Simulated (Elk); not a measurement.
One run on Gd (Im-3m): spin–orbit coupling with moments along z; Kerr spectrum broadened by 0.2 eV

Method: DFT, PBE, all-electron APW+lo, Dirac cores, scalar-relativistic bands with second-variational spin-orbit coupling in Elk.

Command: `OMP_NUM_THREADS=2 elk`

```
tasks
  0
  15

xctype
  20

rgkmax
  7.5

gmaxvr
  14.0

lmaxapw
  9

lmaxo
  7

lmaxi
  2

nrmtscf
  1.5

nempty
  14

epspot
  1e-06

epsengy
  1e-05

maxscl
  160

lradstp
  4

swidth
  0.0011025

reducebf
  0.5

spinpol
  .true.

cmagz
  .true.

spinorb
  .true.

sppath
  './'

avec
  -3.82669540237 3.82669540237 3.82669540237
  3.82669540237 -3.82669540237 3.82669540237
  3.82669540237 3.82669540237 -3.82669540237

atoms
  1
  'Gd.in'
  1
  0.000000000000 0.000000000000 0.000000000000   0.00000 0.00000 -0.50000

ngridk
  10 10 10

wplot
  90 100 1
  0 0.33
```

Muffin-tin radii in the species files: Gd 2.80 bohr. Elk works in atomic units; in this build a moment starts against its seed field.

Run 2 in the same folder changes elk.in so:

```diff
 tasks
-  0
+  1
   15
+  120
 
 epspot
-  1e-06
+  0.0001
 
 epsengy
-  1e-05
+  0.001
 
 maxscl
-  160
+  25
 
 ngridk
-  10 10 10
+  15 15 15
```

Run 3 in the same folder changes elk.in so:

```diff
 tasks
-  1
-  15
-  120
+  122
 
 swidth
-  0.0011025
+  0.00735
 
 spinorb
+  .true.
+
+intraband
   .true.
```

LSJ.OUT:

```
Expectation values are computed only over the muffin-tin

Species : 1 (Gd)
 atom : 1
  L :  -0.7895511817E-18  0.2136010039E-17  0.2136265422    
  S :  -0.1901949953E-20  0.7652792829E-17   3.564658426    
  J :  -0.7914531317E-18  0.9788802868E-17   3.778284968
```

PLASMA_11.OUT:

```
  0.1279145010     : plasma frequency
```

INFO.OUT of the last self-consistent run, last loops:

```


┌─────────────────┐
│ Loop number : 5 │
└─────────────────┘

Energies :
 Fermi                       :     0.23577512941930
 sum of occupied eigenvalues :     -6948.2686150701
 electron kinetic            :      12301.159703636
 core electron kinetic       :      12089.416387457
 Coulomb                     :     -23331.344445123
 Coulomb potential           :     -18922.161569382
 nuclear-nuclear             :     -973.83634192468
 electron-nuclear            :     -25810.947208003
 Hartree                     :      3453.4391048052
 Madelung                    :     -13870.263660431
 xc potential                :     -326.61172959638
 xc effective B-field        :    -0.65501468469895
 external B-field            :      0.0000000000000
 exchange                    :     -246.72970742052
 correlation                 :     -3.6427860186016
 electron entropic           :    -0.37488850998107E-03
 total energy                :     -11280.557609815
 (external B-field energy excluded from total)

Density of states at Fermi energy :    87.03611208
 (states/Hartree/unit cell)

Estimated indirect band gap :   0.3165404871E-03
 from k-point 31 to k-point 373
Estimated direct band gap   :   0.3376780144E-02
 at k-point 126

Charges :
 core                        :    46.00000000
 valence                     :    18.00000000
 interstitial                :    1.969847713
 muffin-tins (core leakage)
  species : 1 (Gd)
   atom 1                    :    62.03015229     (  0.9149201098E-05)
 total in muffin-tins        :    62.03015229
 total calculated charge     :    64.00000810
 total charge                :    64.00000000
 error                       :   0.8104909099E-05

Moments :
 interstitial                :   0.3657969165
 muffin-tins
  species : 1 (Gd)
   atom 1                    :    7.126008003
 total in muffin-tins        :    7.126008003
 total moment                :    7.491804919

RMS change in Kohn-Sham potential (target) :   0.5462774328E-04 (  0.1000000000E-03)
Absolute change in total energy (target)   :   0.3188658775E-03 (  0.1000000000E-02)

Convergence targets achieved

┌─────────────────┐
│ Loop number : 6 │
└─────────────────┘

Energies :
 Fermi                       :     0.23577302560873
 sum of occupied eigenvalues :     -6948.2698191153
 electron kinetic            :      12301.158302692
 core electron kinetic       :      12089.416036827
 Coulomb                     :     -23331.343708712
 Coulomb potential           :     -18922.164013041
 nuclear-nuclear             :     -973.83634192468
 electron-nuclear            :     -25810.943316981
 Hartree                     :      3453.4359501933
 Madelung                    :     -13870.261702192
 xc potential                :     -326.60901130072
 xc effective B-field        :    -0.65510953171600
 external B-field            :      0.0000000000000
 exchange                    :     -246.72967258802
 correlation                 :     -3.6427756259843
 electron entropic           :    -0.37451222466849E-03
 total energy                :     -11280.558228746
 (external B-field energy excluded from total)

Density of states at Fermi energy :    86.93161097
 (states/Hartree/unit cell)

Estimated indirect band gap :   0.3696013312E-03
 from k-point 31 to k-point 373
Estimated direct band gap   :   0.3385312459E-02
 at k-point 126

Charges :
 core                        :    46.00000000
 valence                     :    18.00000000
 interstitial                :    1.969861850
 muffin-tins (core leakage)
  species : 1 (Gd)
   atom 1                    :    62.03013815     (  0.9148878959E-05)
 total in muffin-tins        :    62.03013815
 total calculated charge     :    64.00000817
 total charge                :    64.00000000
 error                       :   0.8172425808E-05

Moments :
 interstitial                :   0.3667950424
 muffin-tins
  species : 1 (Gd)
   atom 1                    :    7.126851966
 total in muffin-tins        :    7.126851966
 total moment                :    7.493647009

┌──────────────────────────────┐
│ Self-consistent loop stopped │
└──────────────────────────────┘

Wrote STATE.OUT
```

Site moments (μB): Gd 7.13. Cell moment 7.49 μB.

Elk makes no search for lower states. An unnamed-code run of the same cell ends with similar spin moments, but no second code checked the orbital moments or the optical spectrum, which moves with the basis, the empty states and the mesh. Without U a semilocal functional puts the f levels too near the Fermi level, which can change moments and the order of magnetic states; site and cell moments are spin moments. With open f shells a run can end in a state that isn't the lowest. Elk adds the coupling by second variation, which makes splittings of heavy p states low. These are results for the start and cell typed. The real compound can order otherwise, in a larger cell, or not at all, since semilocal functionals at zero temperature often overstate magnetism.

It took 2.2 min on 2 threads of Intel(R) Xeon(R) Platinum 8488C (Sapphire Rapids) (shared host), peak memory 0.18 GiB.
